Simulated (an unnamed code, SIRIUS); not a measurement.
**Fitting the PBEsol energy curve of YN**

It takes space group F-43m (No. 216, cubic). Conventional cell: a = 5.296 Å, b = 5.296 Å, c = 5.296 Å, α = 90.00°, β = 90.00°, γ = 90.00°. Around Y (site symmetry -43m) lie 4 N at 2.29 Å. N (site symmetry -43m) is surrounded by 4 Y at 2.29 Å.

The cell comes from a database or a generator and needn't be the stable form of this composition.

The cell was scaled at fixed shape and fractions and run with the unnamed code, all-electron LAPW, scalar-relativistic; PBEsol, k mesh 9 × 9 × 9 on the cell of 2 atoms, fermi-dirac occupations of 0.05 eV, no spin polarisation, no spin-orbit coupling. Energies are those that the program minimises, any entropy of the smearing included.

```csv
V (Å³/atom),energy over the lowest row (meV/atom)
17.4533,3.28
17.8247,0.00
18.1960,?
18.5674,10.25
18.9387,22.72
19.3101,39.48
19.6814,60.10
```

**Question.** Fit the third-order Birch-Murnaghan form, give V0, B0 and B′, and predict the energy left open.

**Answer.** With y = (V0/V)^(2/3), E = E0 + (9 V0 B0/16) [(y - 1)³ B′ + (y - 1)² (6 - 4y)]. Least squares through the rows shown give V0 = 17.8432 Å³/atom, E0 = -0.01 meV, B0 = 119.3 GPa (1 eV/Å³ = 160.218 GPa) and B′ = 3.86, with a largest miss of 0.00 meV. At V = 18.1960 the form with these constants gives 2.51 meV; the run gave 2.50 meV an atom. Other set-ups at this level, from all their volumes (Å³/atom, GPa): SIRIUS, PseudoDojo 0.4.1 PBEsol standard (scalar relativistic): V0 17.845, B0 119.4.

Wall times with 2 atoms in the input: PBEsol equation of state in the unnamed code, 1.8 min, on one thread of Arm Neoverse V1. The times give a sense of scale. The hosts were shared, so the times are rough. The unnamed code was a development build.
